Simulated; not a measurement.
# ZrGe2: a relaxation, part 2 of 2

Aim: relax the cell and atoms of ZrGe2.

DFT PBEsol, scalar-relativistic, plane waves, PAW. Earlier steps stand in the parts before.

### 3 The relaxation

input.yaml reads:

```yaml
crystal:
  lattice:
    - [1.89465, -7.4875, 0.0]
    - [1.89465, 7.4875, 0.0]
    - [0.0, 0.0, 3.7606]
  atoms:
    - { symbol: Zr, position: [0.894, 0.106, 0.75] }
    - { symbol: Zr, position: [0.106, 0.894, 0.25] }
    - { symbol: Ge, position: [0.25, 0.75, 0.75] }
    - { symbol: Ge, position: [0.75, 0.25, 0.25] }
    - { symbol: Ge, position: [0.559, 0.441, 0.75] }
    - { symbol: Ge, position: [0.441, 0.559, 0.25] }
basis:
  ecutwfc: 420
kpoints:
  mp_grid: { grid: [10, 10, 10] }
hamiltonian:
  xc: pbesol
scf:
  occupations: { method: gaussian, width: 0.1 }
output:
  forces: true
  stress: true
  eigenvalues: true
relax:
  adjacent_minimum: "off"
  f_tol: 0.005
  max_steps: 80
  cell: { stress_tol: 0.05 }
```

On the command line:

```
$ dft run input.yaml --threads 1 --pin off --max-ram 2560MiB --backend cpu --events-out ev --progress --plain --runs-dir out
```

The log of the run:

```text
Warning: RAYON_NUM_THREADS=1 ignored (pool sized by the plan → 1); use --threads N
basis.fft_grid_basis auto: the FFT boxes are laid along the combinations [[1, 1, 0], [0, 1, 0], [0, 0, 1]] of the cell's own vectors, 3.789, 7.723 and 3.761 Å long. The dense box has 27×54×27 points. Along the cell's own vectors, as sized, it would have 54×54×27, 2.00 times as many. Of the 8 symmetry operations that the crystal satisfies within crystal.symmetry.tolerance (time reversal apart; of a slab, those that keep its plane) the dense box along the cell's own vectors carries 8, and the one as laid loses 4 of those. basis.fft_grid_basis: typed keeps the cell's own vectors: state it where this run's energies or levels are differenced outside the engine with another run's, or held beside a run that keeps those vectors.
Engine: dft, x86_64-unknown-linux-gnu
Pseudopotentials: kind: paw
Pseudopotential: Zr, paw, valence charge 12, recommended cutoff 420 eV (normal), Zr.paw
Pseudopotential: Ge, paw, valence charge 14, recommended cutoff 420 eV (normal), Ge.paw
Functional definition: PBEsol
  exchange = pbesol_x
  correlation = pbesol_c
Crystal: 6 atoms, lattice volume = 106.697 Å³
Basis set: ecut = 420 eV, 2063 PW (Γ), FFT grids on a1+a2, a2, a3, exchange–correlation on 54×108×54 points (8 copies of the dense FFT grid, shifted against one another)
Bands: 48, of which v1, the nominal top of the filled ones, is band 40 counted from 1 (39 counted from 0)
Symmetry: 8 space group operations
Space group: Cmcm (ITA 63), of the structure as read, at distance tolerance 4.7e-5 Å
k-points: 186 of 1000
Non-local potential: Zr, projectors of the file, l = 0: 3, l = 1: 2, l = 2: 2, l = 3: 2
Non-local potential: Ge, projectors of the file, l = 0: 2, l = 1: 2, l = 2: 3, l = 3: 1
PAW form: soft (Blöchl's): semilocal exchange-correlation on the pseudo side does not see the compensation charge
PAW frozen core: Zr, regenerated for the run's functional, and the local potential with it (the file was generated under x = pbe(κ = 0.804, μ = 0.2195149727645171), c = pbe(β = 0.06672455060314922))
PAW frozen core: Ge, regenerated for the run's functional, and the local potential with it (the file was generated under x = pbe(κ = 0.804, μ = 0.2195149727645171), c = pbe(β = 0.06672455060314922))
PAW one-centre angular grid: Zr, 590 points (default); XC on 64 Gauss nodes
PAW one-centre angular grid: Ge, 590 points (default); XC on 64 Gauss nodes
Initial density: superposition of atomic densities (neutral atoms: chi_scale 0, normalization atom), corrected by the library's trained network
Initial wavefunctions: pseudopotential atomic-orbital guess
Functional: x = pbesol(κ = 0.804, μ = 0.12345679012345678), c = pbesol(β = 0.046)
SCF iter   1: F=—  HF=-25275.468306 eV  |F-HF|=—  |Δ(HF+E_count)|=         —  Δρ=3.30e-3  dr2=1.09e-2  ethr=1.77e-3  ⟨swp⟩=6.0  Hψ=35294  notcnv=0
preconditioner: auto → Kerker (q_TF=auto, 2.600 Å⁻¹)  [metal: Δε(μ)=0.002 eV  Ē_g=20.927 eV  σ=0.100 eV  W_gap=0.01  n_scr=32 (ndim 8)  ℏωp=31.3 eV  f_vac=0.000  D(μ)=1.90/eV (n_scr^D=10)]
SCF iter   2: F=—  HF=-25275.466912 eV  |F-HF|=—  |Δ(HF+E_count)|=   1.39e-3  Δρ=1.74e-3  dr2=3.57e-3  ethr=1.36e-5  ⟨swp⟩=2.0  Hψ=15189  notcnv=0
SCF iter   3: F=—  HF=-25275.467026 eV  |F-HF|=—  |Δ(HF+E_count)|=   1.13e-4  Δρ=8.21e-4  dr2=1.21e-3  ethr=4.46e-6  ⟨swp⟩=1.1  Hψ=8596  notcnv=0
SCF iter   4: F=—  HF=-25275.466919 eV  |F-HF|=—  |Δ(HF+E_count)|=   1.06e-4  Δρ=1.81e-4  dr2=5.94e-5  ethr=1.51e-6  ⟨swp⟩=2.0  Hψ=10047  notcnv=0
SCF iter   5: F=—  HF=-25275.466919 eV  |F-HF|=—  |Δ(HF+E_count)|=   1.30e-7  Δρ=3.08e-5  dr2=2.51e-6  ethr=7.43e-8  ⟨swp⟩=2.0  Hψ=11154  notcnv=0
SCF iter   6: F=—  HF=-25275.466919 eV  |F-HF|=—  |Δ(HF+E_count)|=   2.53e-7  Δρ=1.01e-5  dr2=1.47e-7  ethr=3.14e-9  ⟨swp⟩=2.0  Hψ=15196  notcnv=0
SCF iter   7: F=-25275.466919 eV  HF=-25275.466919 eV  |F-HF|=7.15e-8  |Δ(HF+E_count)|=   3.34e-8  Δρ=5.54e-6  dr2=2.71e-8  ethr=1.25e-10  ⟨swp⟩=7.8  Hψ=32218  notcnv=0
SCF 1 converged in 7 iterations: F = -25275.466919 eV  dr2 = 2.71e-8
relax step   1: F+E_penalty+E_count = -25275.46691870 eV  Δ(F+E_penalty+E_count) = +0.000e0 eV  max|allowed force component| = 2.135e-1 eV/Å  Δτ_max = 0.0000 Å  P = -0.034 GPa  Ω = 106.697 Å³  (7 SCF iters, dr2 threshold 1.00e-7 eV, accepted)
Crystal: 6 atoms, lattice volume = 106.054 Å³
Basis set: ecut = 420 eV, 2067 PW (Γ), FFT grids on a1+a2, a2, a3, exchange–correlation on 54×108×54 points (8 copies of the dense FFT grid, shifted against one another)
Initial density: handed on by an earlier stage of this run
Initial wavefunctions: those handed on with the density
iter 1 solved again at ethr=4.06e-4 eV; its pass at ethr=3.10e-3 eV (dr2=3.25e-1 eV) is discarded
SCF iter   1: F=—  HF=-25275.497734 eV  |F-HF|=—  |Δ(HF+E_count)|=         —  Δρ=6.04e-3  dr2=3.31e-1  ethr=4.06e-4  ⟨swp⟩=1.0  Hψ=38793  notcnv=0
preconditioner: auto → Kerker (q_TF=auto, 2.603 Å⁻¹)  [metal: Δε(μ)=0.010 eV  Ē_g=20.957 eV  σ=0.100 eV  W_gap=0.05  n_scr=32 (ndim 8)  ℏωp=31.4 eV  f_vac=0.000  D(μ)=1.55/eV (n_scr^D=2)]
SCF iter   2: F=—  HF=-25275.470824 eV  |F-HF|=—  |Δ(HF+E_count)|=   2.69e-2  Δρ=3.86e-3  dr2=1.52e-1  ethr=4.06e-4  ⟨swp⟩=1.0  Hψ=8928  notcnv=0
SCF iter   3: F=—  HF=-25275.446670 eV  |F-HF|=—  |Δ(HF+E_count)|=   2.42e-2  Δρ=1.35e-3  dr2=6.09e-3  ethr=1.90e-4  ⟨swp⟩=2.0  Hψ=11132  notcnv=0
SCF iter   4: F=—  HF=-25275.445121 eV  |F-HF|=—  |Δ(HF+E_count)|=   1.55e-3  Δρ=6.15e-4  dr2=5.67e-4  ethr=7.62e-6  ⟨swp⟩=2.0  Hψ=15109  notcnv=0
SCF iter   5: F=—  HF=-25275.444960 eV  |F-HF|=—  |Δ(HF+E_count)|=   1.61e-4  Δρ=2.21e-4  dr2=5.05e-5  ethr=7.09e-7  ⟨swp⟩=2.0  Hψ=14033  notcnv=0
SCF iter   6: F=—  HF=-25275.444952 eV  |F-HF|=—  |Δ(HF+E_count)|=   8.44e-6  Δρ=4.84e-5  dr2=4.56e-6  ethr=6.31e-8  ⟨swp⟩=2.4  Hψ=12963  notcnv=0
SCF iter   7: F=—  HF=-25275.444952 eV  |F-HF|=—  |Δ(HF+E_count)|=   3.24e-7  Δρ=2.24e-5  dr2=4.57e-7  ethr=7.50e-10  ⟨swp⟩=7.4  Hψ=37951  notcnv=0
SCF iter   8: F=-25275.444951 eV  HF=-25275.444951 eV  |F-HF|=4.13e-8  |Δ(HF+E_count)|=   5.69e-7  Δρ=8.32e-6  dr2=7.71e-8  ethr=5.71e-10  ⟨swp⟩=4.5  Hψ=27154  notcnv=0
SCF 2 converged in 8 iterations: F = -25275.444951 eV  dr2 = 7.71e-8
relax step   2: F+E_penalty+E_count = -25275.44495097 eV  Δ(F+E_penalty+E_count) = +2.197e-2 eV  max|allowed force component| = 5.548e-1 eV/Å  Δτ_max = 0.0694 Å  P = +0.511 GPa  Ω = 106.054 Å³  energy of the carried Pulay correction = +1.272e-4 eV  (8 SCF iters, dr2 threshold 6.00e-7 eV, rejected (line search))
Crystal: 6 atoms, lattice volume = 106.544 Å³
iter 1 solved again at ethr=2.01e-4 eV; its pass at ethr=3.10e-3 eV (dr2=1.61e-1 eV) is discarded
SCF iter   1: F=—  HF=-25275.497621 eV  |F-HF|=—  |Δ(HF+E_count)|=         —  Δρ=4.14e-3  dr2=1.60e-1  ethr=2.01e-4  ⟨swp⟩=1.0  Hψ=32066  notcnv=0
preconditioner: auto → Kerker (q_TF=auto, 2.601 Å⁻¹)  [metal: Δε(μ)=0.002 eV  Ē_g=21.013 eV  σ=0.100 eV  W_gap=0.01  n_scr=32 (ndim 8)  ℏωp=31.4 eV  f_vac=0.000  D(μ)=1.92/eV (n_scr^D=10)]
SCF iter   2: F=—  HF=-25275.484805 eV  |F-HF|=—  |Δ(HF+E_count)|=   1.28e-2  Δρ=2.75e-3  dr2=7.89e-2  ethr=1.99e-4  ⟨swp⟩=1.0  Hψ=8930  notcnv=0
SCF iter   3: F=—  HF=-25275.472112 eV  |F-HF|=—  |Δ(HF+E_count)|=   1.27e-2  Δρ=9.07e-4  dr2=2.68e-3  ethr=9.87e-5  ⟨swp⟩=2.0  Hψ=10320  notcnv=0
SCF iter   4: F=—  HF=-25275.471484 eV  |F-HF|=—  |Δ(HF+E_count)|=   6.28e-4  Δρ=4.49e-4  dr2=2.13e-4  ethr=3.35e-6  ⟨swp⟩=2.0  Hψ=14296  notcnv=0
SCF iter   5: F=—  HF=-25275.471438 eV  |F-HF|=—  |Δ(HF+E_count)|=   4.63e-5  Δρ=1.28e-4  dr2=2.66e-5  ethr=2.66e-7  ⟨swp⟩=2.0  Hψ=14323  notcnv=0
SCF iter   6: F=—  HF=-25275.471433 eV  |F-HF|=—  |Δ(HF+E_count)|=   4.71e-6  Δρ=3.12e-5  dr2=1.45e-6  ethr=3.32e-8  ⟨swp⟩=2.0  Hψ=10729  notcnv=0
SCF iter   7: F=—  HF=-25275.471433 eV  |F-HF|=—  |Δ(HF+E_count)|=   1.75e-7  Δρ=8.38e-6  dr2=1.03e-7  ethr=1.81e-9  ⟨swp⟩=2.2  Hψ=11812  notcnv=0
SCF iter   8: F=—  HF=-25275.471433 eV  |F-HF|=—  |Δ(HF+E_count)|=   2.53e-9  Δρ=3.30e-6  dr2=1.16e-8  ethr=1.29e-10  ⟨swp⟩=2.0  Hψ=14895  notcnv=0
SCF iter   9: F=—  HF=-25275.471433 eV  |F-HF|=—  |Δ(HF+E_count)|=   8.56e-9  Δρ=1.82e-6  dr2=3.25e-9  ethr=1.45e-11  ⟨swp⟩=2.0  Hψ=14901  notcnv=0
SCF iter  10: F=—  HF=-25275.471433 eV  |F-HF|=—  |Δ(HF+E_count)|=   1.76e-9  Δρ=6.82e-7  dr2=5.22e-10  ethr=4.06e-12  ⟨swp⟩=2.0  Hψ=14288  notcnv=0
SCF iter  11: F=-25275.471433 eV  HF=-25275.471433 eV  |F-HF|=2.18e-11  |Δ(HF+E_count)|=  2.80e-10  Δρ=1.31e-7  dr2=1.91e-11  ethr=1.00e-12  ⟨swp⟩=2.6  Hψ=32139  notcnv=0
SCF 3 converged in 11 iterations: F = -25275.471433 eV  dr2 = 1.91e-11
relax step   3: F+E_penalty+E_count = -25275.47143264 eV  Δ(F+E_penalty+E_count) = -4.514e-3 eV  max|allowed force component| = 2.691e-2 eV/Å  Δτ_max = 0.0201 Å  P = +0.033 GPa  Ω = 106.544 Å³  energy of the carried Pulay correction = +3.028e-5 eV  (11 SCF iters, accepted)
Crystal: 6 atoms, lattice volume = 106.547 Å³
iter 1 solved again at ethr=1.30e-7 eV; its pass at ethr=3.10e-3 eV (dr2=1.04e-4 eV) is discarded
SCF iter   1: F=—  HF=-25275.471559 eV  |F-HF|=—  |Δ(HF+E_count)|=         —  Δρ=1.68e-4  dr2=1.06e-4  ethr=1.30e-7  ⟨swp⟩=2.3  Hψ=36846  notcnv=0
preconditioner: auto → Kerker (q_TF=auto, 2.601 Å⁻¹)  [metal: Δε(μ)=0.004 eV  Ē_g=20.985 eV  σ=0.100 eV  W_gap=0.02  n_scr=32 (ndim 8)  ℏωp=31.4 eV  f_vac=0.000  D(μ)=1.99/eV (n_scr^D=10)]
SCF iter   2: F=—  HF=-25275.471553 eV  |F-HF|=—  |Δ(HF+E_count)|=   5.93e-6  Δρ=9.78e-5  dr2=4.33e-5  ethr=1.30e-7  ⟨swp⟩=1.1  Hψ=8946  notcnv=0
SCF iter   3: F=—  HF=-25275.471543 eV  |F-HF|=—  |Δ(HF+E_count)|=   1.02e-5  Δρ=2.57e-5  dr2=3.21e-6  ethr=5.41e-8  ⟨swp⟩=2.0  Hψ=10276  notcnv=0
SCF iter   4: F=—  HF=-25275.471542 eV  |F-HF|=—  |Δ(HF+E_count)|=   6.94e-7  Δρ=1.31e-5  dr2=4.31e-7  ethr=4.02e-9  ⟨swp⟩=2.0  Hψ=14340  notcnv=0
SCF iter   5: F=-25275.471542 eV  HF=-25275.471542 eV  |F-HF|=1.62e-8  |Δ(HF+E_count)|=   1.33e-7  Δρ=6.35e-6  dr2=4.03e-8  ethr=5.66e-11  ⟨swp⟩=2.7  Hψ=31967  notcnv=0
SCF 4 converged in 5 iterations: F = -25275.471542 eV  dr2 = 4.03e-8
relax step   4: F+E_penalty+E_count = -25275.47154178 eV  Δ(F+E_penalty+E_count) = -1.091e-4 eV  max|allowed force component| = 8.875e-3 eV/Å  Δτ_max = 0.0024 Å  P = +0.010 GPa  Ω = 106.547 Å³  energy of the carried Pulay correction = +2.959e-5 eV  (5 SCF iters, dr2 threshold 4.53e-8 eV, accepted)
Crystal: 6 atoms, lattice volume = 106.552 Å³
iter 1 solved again at ethr=7.28e-9 eV; its pass at ethr=3.10e-3 eV (dr2=5.82e-6 eV) is discarded
SCF iter   1: F=—  HF=-25275.471552 eV  |F-HF|=—  |Δ(HF+E_count)|=         —  Δρ=6.14e-5  dr2=5.94e-6  ethr=7.28e-9  ⟨swp⟩=2.0  Hψ=36846  notcnv=0
SCF iter   2: F=—  HF=-25275.471553 eV  |F-HF|=—  |Δ(HF+E_count)|=   5.62e-7  Δρ=3.55e-5  dr2=2.35e-6  ethr=7.28e-9  ⟨swp⟩=1.1  Hψ=8947  notcnv=0
SCF iter   3: F=—  HF=-25275.471552 eV  |F-HF|=—  |Δ(HF+E_count)|=   4.02e-7  Δρ=5.95e-6  dr2=1.55e-7  ethr=2.94e-9  ⟨swp⟩=2.0  Hψ=10558  notcnv=0
SCF iter   4: F=—  HF=-25275.471552 eV  |F-HF|=—  |Δ(HF+E_count)|=   3.08e-8  Δρ=3.46e-6  dr2=2.69e-8  ethr=1.94e-10  ⟨swp⟩=2.0  Hψ=14331  notcnv=0
SCF iter   5: F=-25275.471552 eV  HF=-25275.471552 eV  |F-HF|=2.22e-9  |Δ(HF+E_count)|=   7.80e-9  Δρ=1.66e-6  dr2=3.81e-9  ethr=6.15e-12  ⟨swp⟩=4.0  Hψ=26844  notcnv=0
SCF 5 converged in 5 iterations: F = -25275.471552 eV  dr2 = 3.81e-9
relax step   5: F+E_penalty+E_count = -25275.47155232 eV  Δ(F+E_penalty+E_count) = -1.053e-5 eV  max|allowed force component| = 4.292e-4 eV/Å  Δτ_max = 0.0013 Å  P = +0.000 GPa  Ω = 106.552 Å³  energy of the carried Pulay correction = +2.869e-5 eV  (5 SCF iters, dr2 threshold 4.92e-9 eV, accepted)
Initial wavefunctions: pseudopotential atomic-orbital guess (no wavefunctions were taken with the density)
iter 1 solved again at ethr=4.94e-9 eV; its pass at ethr=3.10e-3 eV (dr2=3.95e-6 eV) is discarded
SCF iter   1: F=—  HF=-25275.471505 eV  |F-HF|=—  |Δ(HF+E_count)|=         —  Δρ=2.41e-4  dr2=1.28e-6  ethr=4.94e-9  ⟨swp⟩=3.3  Hψ=60553  notcnv=0
SCF iter   2: F=—  HF=-25275.471518 eV  |F-HF|=—  |Δ(HF+E_count)|=   1.33e-5  Δρ=1.23e-4  dr2=3.31e-7  ethr=1.60e-9  ⟨swp⟩=1.0  Hψ=8928  notcnv=0
SCF iter   3: F=—  HF=-25275.471523 eV  |F-HF|=—  |Δ(HF+E_count)|=   4.47e-6  Δρ=4.95e-7  dr2=4.54e-10  ethr=4.14e-10  ⟨swp⟩=1.0  Hψ=8928  notcnv=0
SCF iter   4: F=—  HF=-25275.471523 eV  |F-HF|=—  |Δ(HF+E_count)|=  4.51e-10  Δρ=2.62e-7  dr2=2.49e-10  ethr=1.00e-12  ⟨swp⟩=4.7  Hψ=33964  notcnv=0
SCF iter   5: F=—  HF=-25275.471523 eV  |F-HF|=—  |Δ(HF+E_count)|=  2.18e-11  Δρ=1.34e-7  dr2=8.93e-11  ethr=1.00e-12  ⟨swp⟩=1.0  Hψ=8928  notcnv=0
SCF iter   6: F=-25275.471523 eV  HF=-25275.471523 eV  |F-HF|=7.28e-12  |Δ(HF+E_count)|=  2.18e-11  Δρ=1.86e-8  dr2=1.15e-12  ethr=1.00e-12  ⟨swp⟩=4.0  Hψ=25792  notcnv=0
SCF 6 converged in 6 iterations: F = -25275.471523 eV  dr2 = 1.15e-12
relax step   6: F+E_penalty+E_count = -25275.47152293 eV  Δ(F+E_penalty+E_count) = +2.939e-5 eV  max|allowed force component| = 4.171e-4 eV/Å  Δτ_max = 0.0000 Å  P = -0.000 GPa  Ω = 106.552 Å³  stress off target by 7.52e-3 GPa  SCF on the basis re-selected at this cell (its energy is not comparable with the rows above)  (6 SCF iters)
basis re-selected at this cell: Δ(F+E_penalty+E_count) = +2.939e-5 eV, ΔP = -0.000 GPa vs the last step (what re-selecting the basis moved, of the pressure what is left beyond the Pulay correction that the steps carried, after the strain that the cell walked since its last selection, with what the two solves' SCF thresholds leave and, on support functions, any second-order correction that the steps lacked; it is no measure of the basis error at this ecutwfc). This SCF's stress stands 7.52e-3 GPa from its target on what of the cell is left free (relax.cell.stress_tol is 5.00e-2 GPa) and its largest allowed force component is 4.17e-4 eV/Å (relax.f_tol is 5.00e-3 eV/Å): within both
SCF converged after 6 iterations
Free energy (F): -25275.471523 eV
Harris-Foulkes:  -25275.471523 eV  (|F-HF|=7.28e-12)
Internal energy: -25275.461569 eV  (E = F + TS)
E sigma→0 (E₀):  -25275.466546 eV
Entropy (-TS):   -0.009954 eV (-1.659 meV/atom)
Fermi energy:    14.352871 eV
--- Per-component energies (eV) ---
  E_band       = -475.355757
  E_kinetic    = 1120.623084
  E_local      = -9533.009766  (includes V_loc(G=0)·N_el)
  E_nonlocal   = 1842.031107
  E_hartree    = 4078.100565
  E_xc         = -627.285918
  E_vxc        = -648.190174  (∫ρ·V_xc dr)
  E_paw        = -13714.965911  (= ΣΔE_a)
  E_vpaw       = -1413.012362  (= ΣTr[D̂ρ^β])
  E_aug_tail   = 0.001228  (compensation charges beyond the density's cutoff)
  E_ewald      = -8444.959145
  E_core_change = 4.003186  (= ΣΔE_core)
  E_smearing   = -0.009954  (= −TS)
  E_closure    = -0.000000  (closes the sum)
  Σ components = -25275.471523   (vs F -25275.471523, Δ=0.00e0)
--- Forces (eV/Å), atoms counted from 1 ---
  atom   1  Zr     0.00000000     0.00026346    -0.00000000
  atom   2  Zr     0.00000000    -0.00026346     0.00000000
  atom   3  Ge     0.00000000     0.00011307    -0.00000000
  atom   4  Ge     0.00000000    -0.00011307     0.00000000
  atom   5  Ge     0.00000000     0.00041709     0.00000000
  atom   6  Ge     0.00000000    -0.00041709    -0.00000000
  max |Σ_I F_I| component: 5.42e-20 eV/Å
--- Stress (GPa, compression-positive) ---
       -0.007519      -0.000000       0.000000
       -0.000000       0.002030       0.000000
        0.000000       0.000000       0.005328
  P = ⅓ Tr σ = -0.0001 GPa (-0.001 kbar)
--- Band table (eV; the first three rows and the last of 186) ---
  k-point 0: bands = ["-34.6248", "-34.6142", "-12.8383", "-12.7446", "-12.7288", "-12.7070", "-12.7016", "-12.6741", "-10.4715", "-10.4446", "-10.4129", "-10.3409", "-10.3378", "-10.3327", "-10.3232", "-10.2809", "-10.2766", "-10.2636", "-10.2475", "-10.2318", "-10.2313", "-10.2268", "-10.2236", "-10.1714", "-10.1508", "-10.1496", "-10.1092", "-10.0831", "1.6468", "3.3891", "5.7536", "10.0285", "11.4904", "11.5019", "11.5185", "11.5636", "12.1229", "12.2748", "12.2947", "14.0560", "15.5620", "15.7820", "15.8681", "16.2680", "16.4536", "16.5111", "16.9901", "17.1441"]
  k-point 1: bands = ["-34.6239", "-34.6138", "-12.8353", "-12.7454", "-12.7305", "-12.7226", "-12.7014", "-12.6875", "-10.4681", "-10.4364", "-10.4089", "-10.3393", "-10.3364", "-10.3352", "-10.3179", "-10.2840", "-10.2784", "-10.2590", "-10.2441", "-10.2305", "-10.2299", "-10.2243", "-10.2229", "-10.1749", "-10.1527", "-10.1515", "-10.1120", "-10.0926", "1.7620", "3.4765", "5.8542", "9.3598", "10.6163", "11.5563", "11.5854", "12.0525", "12.1253", "12.2343", "12.6839", "14.4847", "14.8828", "15.4111", "15.4870", "16.3705", "16.5596", "16.9743", "17.0652", "17.3609"]
  k-point 2: bands = ["-34.6213", "-34.6128", "-12.8293", "-12.7599", "-12.7476", "-12.7351", "-12.7197", "-12.7048", "-10.4580", "-10.4125", "-10.3978", "-10.3425", "-10.3412", "-10.3235", "-10.3056", "-10.2936", "-10.2812", "-10.2490", "-10.2365", "-10.2286", "-10.2252", "-10.2179", "-10.2173", "-10.1853", "-10.1581", "-10.1569", "-10.1202", "-10.1201", "2.1031", "3.7384", "6.1021", "8.1576", "9.4570", "11.6079", "11.8061", "12.1126", "12.1201", "12.4034", "13.2591", "14.0820", "14.8372", "15.1587", "15.2941", "15.8992", "16.4897", "17.2327", "17.4818", "17.8621"]
  k-point 185: bands = ["-34.6124", "-34.6124", "-12.8587", "-12.8587", "-12.7501", "-12.7501", "-12.7338", "-12.7338", "-10.3958", "-10.3958", "-10.3453", "-10.3453", "-10.3227", "-10.3227", "-10.2707", "-10.2707", "-10.2519", "-10.2519", "-10.2430", "-10.2430", "-10.2259", "-10.2259", "-10.1875", "-10.1875", "-10.1854", "-10.1854", "-10.1705", "-10.1705", "4.6112", "4.6112", "5.0125", "5.0125", "10.4334", "10.4334", "11.3970", "11.3970", "12.0939", "12.0939", "13.7200", "13.7200", "14.2877", "14.2877", "16.5780", "16.5780", "17.1245", "17.1245", "17.6157", "17.6157"]
--- Relaxed structure (5 steps of the walk, 4 accepted, 1 SCFs on fresh bases) ---
  F+E_penalty+E_count = -25275.47152293 eV   max|allowed force component| = 4.171e-4 eV/Å   (the final SCF, on the basis selected at the relaxed cell)
  cell:  # Å, volume = 106.5517 Å³
    - [1.8971343976489998, -7.4611384409854375, 1.1089529961029384e-18]
    - [1.8971343976489998, 7.4611384409854375, -1.1089529961029388e-18]
    - [-4.581080180284151e-34, -5.569721051278413e-19, 3.7638065865569463]
  atoms:
    - { symbol: Zr, position: [0.8954160720472624, 0.10458392795273758, 0.75] }
    - { symbol: Zr, position: [0.10458392795273758, 0.8954160720472624, 0.24999999999999997] }
    - { symbol: Ge, position: [0.2501931189161842, 0.7498068810838159, 0.75] }
    - { symbol: Ge, position: [0.7498068810838159, 0.2501931189161842, 0.24999999999999997] }
    - { symbol: Ge, position: [0.5595104199122547, 0.44048958008774536, 0.75] }
    - { symbol: Ge, position: [0.44048958008774536, 0.5595104199122547, 0.24999999999999997] }
```

Run time: 3.3 min. Hardware: 1 thread of Intel Xeon 6975P-C (Granite Rapids), shared host; peak memory 0.94 GiB.

The steps of the relaxation:

| step | energy from step 1 (eV/cell) | largest force component (eV/Å) | pressure (GPa) | volume (Å³) |
| --- | --- | --- | --- | --- |
| 1 | 0.0000 | 0.2135 | -0.03 | 106.70 |
| 2 | 0.0220 | 0.5548 | 0.51 | 106.05 |
| 3 | -0.0045 | 0.0269 | 0.03 | 106.54 |
| 4 | -0.0046 | 0.0089 | 0.01 | 106.55 |
| 5 | -0.0046 | 0.0004 | 0.00 | 106.55 |
| 6 | -0.0046 | 0.0004 | 0.00 | 106.55 |

Step 1 is the start. Step 6 repeats the geometry before it on a plane-wave basis chosen anew for that cell, so its energy need not be comparable with the rows above. Step 2 was tried and not accepted.

Lengths and angles in the start's conventional setting:

|  | before | after | change |
| --- | --- | --- | --- |
| a (Å) | 3.789 | 3.794 | +0.1 % |
| b (Å) | 14.975 | 14.922 | -0.4 % |
| c (Å) | 3.761 | 3.764 | +0.1 % |
| volume (Å³/atom) | 17.78 | 17.76 | -0.1 % |
| shortest distance (Å) | 2.580 | 2.588 | +0.3 % |
| space group (0.01 Å) | Cmcm | Cmcm | same |

The run keeps the 8 symmetry operations of the start, so it could not have lowered the symmetry.

### 4 Results

The summary covers parts 1 to 2. Changes of volume or cell count from the first structure of part 1.

| quantity | value |
| --- | --- |
| relaxed cell (conventional) | a = 3.794 Å, b = 14.922 Å, c = 3.764 Å, α = 90.00°, β = 90.00°, γ = 90.00° |
| space group (0.01 Å) | Cmcm (No. 63) |
| volume | 17.76 Å³/atom |
| formation energy (elements from runs with the same settings, not shown) | -0.70 eV/atom |
| energy, smearing taken to zero | -4212.5778 eV/atom |
| gap on the mesh | none (metal) |
| remaining pressure | 0.00 GPa |

In words: The volume hardly moved (-0.1 %). It is a metal on this mesh.
